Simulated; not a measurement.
LiO:

```
CELL_PARAMETERS angstrom
2.53812 0.00000 0.00000
0.00000 2.53812 0.00000
0.00000 0.00000 2.53812
ATOMIC_POSITIONS crystal
O 0.00000 0.00000 0.00000
Li 0.50000 0.50000 0.50000
```

The cell comes from a database or a generator and needn't be the stable form of this composition.

* Program: an electronic-structure code
* Task: relaxation of cell and atoms
* Functional: r2SCAN
* Dispersion: D3(BJ)
* Potentials or basis: built-in PAW
* Cutoff: 500 eV (not typed: the program's choice for these potentials)
* k mesh: 10 × 10 × 10
* Occupations: fermi-dirac, width 0.05 eV
* Spin: no spin polarisation

At the start: volume 8.18 Å³/atom.

How do energy, volume and symmetry change on relaxing?

It ends after 7 steps and the volume is 7.27 Å³/atom (-11.0 %); space group Pm-3m (No. 221, to 0.05 Å).

The path:
```csv
step,energy change (eV),largest force (eV/Å),volume (Å³)
1,0.0000,0.0000,16.35
2,-0.0391,0.0000,15.57
3,-0.0595,0.0000,14.32
4,-0.0605,0.0000,14.54
5,-0.0596,0.0000,14.54
6,-0.0596,0.0000,14.55
7,-0.0596,0.0000,14.55
```

Final structure:
```xyz
2
Lattice="2.4412 0.0000 0.0000 0.0000 2.4412 0.0000 0.0000 0.0000 2.4412" Properties=species:S:1:pos:R:3 pbc="T T T"
O     0.0000    0.0000    0.0000
Li    1.2206    1.2206    1.2206
```

Caveat: the plane-wave basis is chosen anew once the cell has moved, so the energies of steps on either side of that aren't comparable; an odd number of electrons without spin polarisation forces a metal; a magnetic or distorted state may lie lower; pairwise dispersion overbinds metals, which lowers pressure and volume; the PAW data sets come from PBE, with cores solved anew for the run's functional, which leaves a small shift of forces and pressure; the dispersion damping was fitted for another functional or another form of the correction.

Timing: the r2SCAN+D3(BJ) cell relaxation behind this (2 atoms in its input) took 5.5 s of wall time on 2 threads of Arm Neoverse V1, with a peak memory of 0.31 GiB. Launch command: `dft run input.yaml --threads 2 --pin off --max-ram 5632MiB --backend cpu --events-out ev --progress --plain --runs-dir out`. The host was shared with other jobs. The program was a development build.
